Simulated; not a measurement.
Sb: pressure against volume per atom

Results calculated with an electronic-structure code, not measured. Periodic Kohn-Sham DFT of a crystal at fixed atoms; pressure and stress are positive in compression; the energy is the free energy less that of spherical unpolarised free atoms; site moments are those in the method's own spheres, positive along +z.

Cell of the first row (space group Pm-3m, No. 221):
```
Sb
1.0
      3.0443     0.0000     0.0000
      0.0000     3.0443     0.0000
      0.0000     0.0000     3.0443
Sb
1
Direct
  0.00000 0.00000 0.00000
```

Settings of every row: method all-electron PAW; functional PBE; relativity scalar; k mesh 13x13x13; filling fermi-dirac; smearing width 0.05 eV; nucleus gaussian.

Atom start moment: 0 on all atoms.

Limits: no spin-orbit coupling on heavy atoms; the cell comes from a prototype or a list of computed structures and needn't be the stable phase.

| row | volume per atom (Å³) | pressure (GPa) |
| --- | --- | --- |
| 1 | 28.213 | 4.023 |
| 2 | 29.661 | 0.664 |
| 3 | 29.677 | 0.632 |
| 4 | 30.292 | -0.524 |
| 5 | 30.923 | -1.571 |
| 6 | 31.239 | -2.049 |
| 7 | 31.554 | -2.498 |
| 8 | 31.798 | -2.826 |
| 9 | 32.186 | -3.319 |
| 10 | 32.817 | -4.049 |
| 11 | 33.448 | ? |

Question: what pressure should row 11 give?

Worked fit of pressure. Take u = (V_r/V)^(2/3) − 1 with V_r = 31.081 Å³ an atom, which is twice the finite (Eulerian) strain; such expansions in the strain, on which the Birch-Murnaghan equation of state is built, carry the rest volume and the bulk modulus. The shown rows have u = 0.06667, 0.03167, 0.0313, 0.01729, 0.0034, -0.00337, -0.01002, -0.01509, -0.02302, -0.03558. Least squares give pressure = −1.8135 + 70.543 × u + 230.34 × u² + 369.9 × u³ GPa; a parabola predicts inner rows, each left out in turn, worse (root mean square 0.011 against 0.00086 GPa). The rows lie off it by 0.000, 0.001, 0.000, -0.001, 0.000, 0.000, 0.000, 0.001, 0.001, -0.001. The pressure vanishes at u = 0.0238, or V = 30 Å³ an atom, and there the bulk modulus at fixed shape and fractions is B = −V dP/dV = (2/3)(1 + u) dP/du = 56.1 GPa. The withheld row has u = -0.04775, so the fit gives −1.8135 + 70.543 × (-0.04775) + 230.34 × (-0.04775)² + 369.9 × (-0.04775)³ = -4.697 GPa.

The calculation gave -4.697 GPa. The fit meets it to the printed digit. This row lies beyond the range of the fit.

Time and hardware: 11 timed runs behind this took 1.8 to 4.9 s of wall time each (median 1.9 s), on one thread of Intel Xeon 6975P-C (Granite Rapids), where recorded. Launch command of the longest: `dft run input.yaml --threads 1 --pin off --max-ram 2048MiB --backend cpu --events-out ev --progress --plain --runs-dir out`. Some hosts were shared, and the program was a development build.
